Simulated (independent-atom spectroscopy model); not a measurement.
Calculated thin-foil intensities (RBEB ionisation, xraylib yields and rates) for an ideal detector. Only a fixed set of main lines is modelled (Kα, Kβ; from Sc Lℓ, Lη, Lα, Lβ1-4,6,15, Lγ1-3; from Gd Mα and Mβ, which are rough), and Siegbahn partners within 80 eV are merged at their weighted mean. Lines under 0.5 % are left out. Conditions: 80 keV beam, spectrum up to 20 keV.

Problem. Every element of the compound shows at least one peak. Which elements are present, and in what ratio?

```
energy (keV)  relative intensity
       0.525               100.0
       1.120                 2.1
       1.155                0.81
       1.282                46.2
       1.317                19.5
       1.384                 2.7
       2.422                73.5
       2.525                37.4
       9.419                 1.8
      10.532                29.5
      10.731                 3.5
      10.839                30.9
      11.724                 4.3
      12.691                 1.5
      12.976                 6.7
      13.024                11.3
      13.211                 1.6
      15.248                 2.3
```

In this model the signal per atom, relative to the largest, is 0.340 for the peak at 0.525, 0.629 for the peak at 1.282, 1.00 for the peak at 2.422.

Solution. BiAsO₄. Assignments: 0.525 O Kα1,2, 1.120 As Lℓ, 1.155 As Lη, 1.282 As Lα1,2, 1.317 As Lβ1, 1.384 As Lβ3,4, 2.422 Bi Mα1,2, 2.525 Bi Mβ, 9.419 Bi Lℓ, 10.532 As Kα1,2, 10.731 Bi Lα2, 10.839 Bi Lα1, 11.724 As Kβ1,3, 12.691 Bi Lβ4, 12.976 Bi Lβ2,15, 13.024 Bi Lβ1, 13.211 Bi Lβ3, 15.248 Bi Lγ1. Intensity over signal per atom gives O 100.0/0.340 ≈ 290, As 46.2/0.629 ≈ 74, Bi 73.5/1.00 ≈ 74, in the ratio 4 : 1 : 1.
